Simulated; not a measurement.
## Vibrations of YAs (Fm-3m) by finite displacements

```yaml
crystal:
  lattice:
    - [0.00000, 2.87398, 2.87398]
    - [2.87398, 0.00000, 2.87398]
    - [2.87398, 2.87398, 0.00000]
  atoms:
    - { symbol: Y, position: [0.50000, 0.50000, 0.50000] }
    - { symbol: As, position: [0.00000, 0.00000, 0.00000] }
```

Conventional cell: a = 5.748 Å, b = 5.748 Å, c = 5.748 Å, α = 90.00°, β = 90.00°, γ = 90.00°. Y (atom 1) has 6 As at 2.87 Å as nearest neighbours. As (atom 2) has 6 Y at 2.87 Å as nearest neighbours.

Level of theory, where no other is named: PBEsol, all-electron LAPW, scalar-relativistic. k mesh 12×12×12, Fermi-Dirac smearing of 0.100 eV, basis error target 0.5 meV/atom. The cell was relaxed by PAW under this functional.

Atoms are displaced by 0.01 Å in the smallest supercells that hold the wave vectors of a 2×2×2 mesh. Negative values stand for unstable modes.

Problem. What are the phonon energies at the solved wave vectors, in cm⁻¹?

Solution. 

| q | point | modes (cm⁻¹) |
| --- | --- | --- |
| 0.000 0.000 0.000 | Gamma | 189.2 (×3) |
| 0.500 0.000 0.000 | L | 134.8 (×2), 161.4 (×2), 192.3, 205.9 |
| 0.500 0.500 0.000 | X | 94.2 (×2), 120.1, 183.6 (×2), 202.1 |

Problem. Is the structure dynamically stable at these wave vectors?

Solution. Yes, no mode is unstable there; wave vectors off this mesh aren't tested.

Problem. How do the optical zone-centre modes decompose, and which are active?

Solution. Point group m-3m: Γ_opt = T1u.

```
label   cm⁻¹  activity     mostly
  T1u  189.2        IR  As (54 %)
```

In a metal the activity is that of symmetry alone; free carriers screen the infrared modes.

Problem. How well do frozen-core PAW files reproduce these all-electron values?

Solution. With a cutoff of 420 eV and displacements of 0.0025 Å, the r.m.s. difference over the modes is 0.0 cm⁻¹; the largest difference is 202.1 (PAW) against 202.1 cm⁻¹ (LAPW).

Problem. The cell is scaled evenly to 46.052 and 48.901 Å³ (from 47.477), with free atoms relaxed and the shape held. What are the mode Grüneisen parameters γ = −d ln ω/d ln V?

Solution. For the highest mode, 213.5 cm⁻¹ in the small cell and 198.9 in the large one give γ ≈ 1.18. From the change of the dynamical matrix on each mode:

```json
{"point": "Gamma", "cm⁻¹": "189.2", "γ": "2.02"}
{"point": "L", "cm⁻¹": "134.8", "γ": "2.21"}
{"point": "L", "cm⁻¹": "161.4", "γ": "1.59"}
{"point": "L", "cm⁻¹": "192.3", "γ": "1.14"}
{"point": "L", "cm⁻¹": "205.9", "γ": "1.18"}
{"point": "X", "cm⁻¹": "94.2", "γ": "0.41"}
{"point": "X", "cm⁻¹": "120.1", "γ": "0.22"}
{"point": "X", "cm⁻¹": "183.6", "γ": "2.27"}
{"point": "X", "cm⁻¹": "202.1", "γ": "2.17"}
```

Weighted by the modes' heat capacities at 300 K, the mean on this mesh is 1.52; it moves with the q mesh, and a coarse one overweights the zone boundary.

Caveats: responses of metals move with mesh and smearing; the frozen-core PAW files of the compared runs were fitted under PBE, their cores solved anew for this functional.

Run times: of two of the runs behind this (PBEsol phonon), the shorter needed 4.7 min of wall time and the longer 42 min, on one thread of Arm Neoverse V1. Launch command: `dft run input.yaml --threads 1 --pin off --max-ram 3072MiB --backend cpu --events-out ev --progress --plain --runs-dir out`. The hosts were shared, so the times are rough. The program was a development build.
